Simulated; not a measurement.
YSb:

```xyz
2
Lattice="0.0000 3.0950 3.0950 3.0950 0.0000 3.0950 3.0950 3.0950 0.0000" Properties=species:S:1:pos:R:3 pbc="T T T"
Sb    0.0000    0.0000    0.0000
Y     3.0950    3.0950    3.0950
```

| Quantity | Value |
| --- | --- |
| Program | unnamed code |
| Task | relaxation of cell and atoms |
| Functional | revPBE |
| Dispersion | D3(BJ) |
| Potentials or basis | all-electron LAPW, scalar-relativistic |
| Basis error allowed | 0.001 eV/atom |
| k mesh | 8 × 8 × 8 |
| Occupations | fermi-dirac, width 0.05 eV |
| Spin | no spin polarisation |

At the start: volume 29.65 Å³/atom.

Task: How do energy, volume and symmetry change on relaxing?

Result: Over 5 steps the energy falls by 11.1 meV/atom and the volume is 28.37 Å³/atom (-4.3 %); space group Fm-3m (No. 225, to 0.05 Å).

Step by step:
| step | energy change (eV) | largest force (eV/Å) | volume (Å³) |
| --- | --- | --- | --- |
| 1 | 0.0000 | 0.0000 | 59.29 |
| 2 | -0.0086 | 0.0000 | 54.86 |
| 3 | -0.0221 | 0.0000 | 56.86 |
| 4 | -0.0222 | 0.0000 | 56.74 |
| 5 | -0.0222 | 0.0000 | 56.74 |

Final structure:
```cif
data_structure
_symmetry_space_group_name_H-M 'P 1'
_symmetry_Int_Tables_number 1
_cell_length_a 4.3133
_cell_length_b 4.3133
_cell_length_c 4.3133
_cell_angle_alpha 60.000
_cell_angle_beta 60.000
_cell_angle_gamma 60.000
_cell_volume 56.74
loop_
_atom_site_label
_atom_site_type_symbol
_atom_site_fract_x
_atom_site_fract_y
_atom_site_fract_z
_atom_site_occupancy
Sb1 Sb 0.00000 0.00000 0.00000 1
Y1 Y 0.50000 0.50000 0.50000 1
```

Timing: the revPBE+D3(BJ) cell relaxation behind this (2 atoms in its input) took 24 s of wall time on one thread of Arm Neoverse V2, with a peak memory of 0.32 GiB. The command was `dft run input.yaml --threads 1 --pin off --max-ram 3072MiB --backend cpu --events-out ev --progress --plain --runs-dir out`. The host was shared, and the program was a development build.
